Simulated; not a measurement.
SrNb6O16: field gradients at two levels of theory

Cell: a Materials Project structure (computed, not necessarily an observed phase), taken as it stands.

Space group Amm2 (No. 38); a = 3.9169, b = 10.5420, c = 15.0306 Å.

| site | Wyckoff | site symmetry | x | y | z |
| --- | --- | --- | --- | --- | --- |
| Sr | 2b | mm2 | 0.5000 | 0.0000 | 0.6015 |
| Nb2 | 4d | m.. | 0.0000 | 0.3127 | 0.6852 |
| Nb3 | 4d | m.. | 0.0000 | 0.1810 | 0.4391 |
| Nb5 | 2a | mm2 | 0.0000 | 0.0000 | 0.7937 |
| Nb6 | 2a | mm2 | 0.0000 | 0.0000 | 0.0067 |
| O8 | 2a | mm2 | 0.0000 | 0.0000 | 0.4884 |
| O9 | 2a | mm2 | 0.0000 | 0.0000 | 0.1427 |
| O10 | 4d | m.. | 0.0000 | 0.1495 | 0.3166 |
| O12 | 4d | m.. | 0.0000 | 0.6919 | 0.5463 |
| O14 | 4d | m.. | 0.0000 | 0.8718 | 0.6850 |
| O15 | 2b | mm2 | 0.5000 | 0.0000 | 0.9966 |
| O16 | 2b | mm2 | 0.5000 | 0.0000 | 0.7752 |
| O17 | 4e | m.. | 0.5000 | 0.8295 | 0.4626 |
| O19 | 4e | m.. | 0.5000 | 0.8157 | 0.1888 |
| O21 | 4d | m.. | 0.0000 | 0.6247 | 0.3890 |

One atom of each set is listed; the run and its k-mesh use a cell of 23 atoms with edges of 3.92, 9.18, 9.18 Å.

First run. The numbers come from a DFT calculation (PBE, plane waves and PAW, scalar-relativistic, 420 eV cutoff, Γ-centred 6×3×3 k-points, Fermi–Dirac smearing 0.02 eV).

```json
{"site": "Sr", "V_zz (10²¹ V/m²)": "7.27", "η": "0.43"}
{"site": "Nb2", "V_zz (10²¹ V/m²)": "-12.21", "η": "0.40"}
{"site": "Nb5", "V_zz (10²¹ V/m²)": "7.60", "η": "0.70"}
{"site": "Nb6", "V_zz (10²¹ V/m²)": "-12.74", "η": "0.34"}
{"site": "O8", "V_zz (10²¹ V/m²)": "-5.36", "η": "0.56"}
{"site": "O9", "V_zz (10²¹ V/m²)": "-3.93", "η": "0.19"}
{"site": "O10", "V_zz (10²¹ V/m²)": "3.08", "η": "0.44"}
{"site": "O12", "V_zz (10²¹ V/m²)": "-4.50", "η": "0.23"}
{"site": "O14", "V_zz (10²¹ V/m²)": "-3.27", "η": "0.97"}
{"site": "O15", "V_zz (10²¹ V/m²)": "1.02", "η": "0.06"}
{"site": "O16", "V_zz (10²¹ V/m²)": "2.65", "η": "0.39"}
{"site": "O17", "V_zz (10²¹ V/m²)": "3.39", "η": "0.68"}
{"site": "O19", "V_zz (10²¹ V/m²)": "-0.63", "η": "0.35"}
{"site": "O21", "V_zz (10²¹ V/m²)": "-3.19", "η": "0.82"}
```

Second run. The same atoms and settings, except that the functional is r2SCAN and the cutoff is 500 eV.

Problem. Given the first result, estimate the second.

Solution. 

```tsv
site	V_zz	η	change of V_zz
Sr	7.62	0.42	+0.35
Nb2	-11.99	0.41	+0.22
Nb5	7.65	0.66	+0.05
Nb6	-12.74	0.32	0.00
O8	-5.79	0.55	-0.43
O9	-4.06	0.24	-0.13
O10	3.27	0.42	+0.19
O12	-4.72	0.21	-0.22
O14	-3.48	0.93	-0.21
O15	1.29	0.02	+0.27
O16	2.88	0.42	+0.23
O17	3.60	0.63	+0.21
O19	-0.72	0.21	-0.09
O21	-3.24	0.75	-0.05
```

The largest change of V_zz is on O8, from -5.36 to -5.79. In per cent, |V_zz| changes by +5 on Sr, -2 to +1 on Nb, +2 to +27 on O (all sites that start above 0.5). On O19 V_xx and V_yy change places (or their axes turn by over 50°), so the two values of η hide a larger change. The table leaves out 1 of the 15 sites, with |V_zz| up to 9.72; their tensors move by 0.08 at most along any direction. The statements above cover all sites.

Without spin–orbit coupling (the program notes it for Nb and Sr) the gradients can shift by some per cent, and by up to a factor of two, as the program warns.
For the first run: At this cell the PBE pressure is -5 GPa, so with PBE the cell would shrink if it were relaxed. The entry's cell may itself be off. The largest force is 0.4 eV/Å, so the atoms aren't at the calculated equilibrium and relaxing them would move these values.
For the second run: At this cell the r2SCAN pressure is -9 GPa, so with r2SCAN the cell would shrink if it were relaxed. The entry's cell may itself be off. The largest force is 0.5 eV/Å, so the atoms aren't at the calculated equilibrium and relaxing them would move these values.

Of two timed runs behind this (inputs of 23 atoms), the shorter needed 1.8 min of wall time and the longer 3.4 min, on one thread of Arm Neoverse V2. Launch command: `dft run input.yaml --threads 1 --pin off --max-ram 2560MiB --backend cpu --events-out ev --progress --plain --runs-dir out`. The hosts were shared, and the program was a development build.
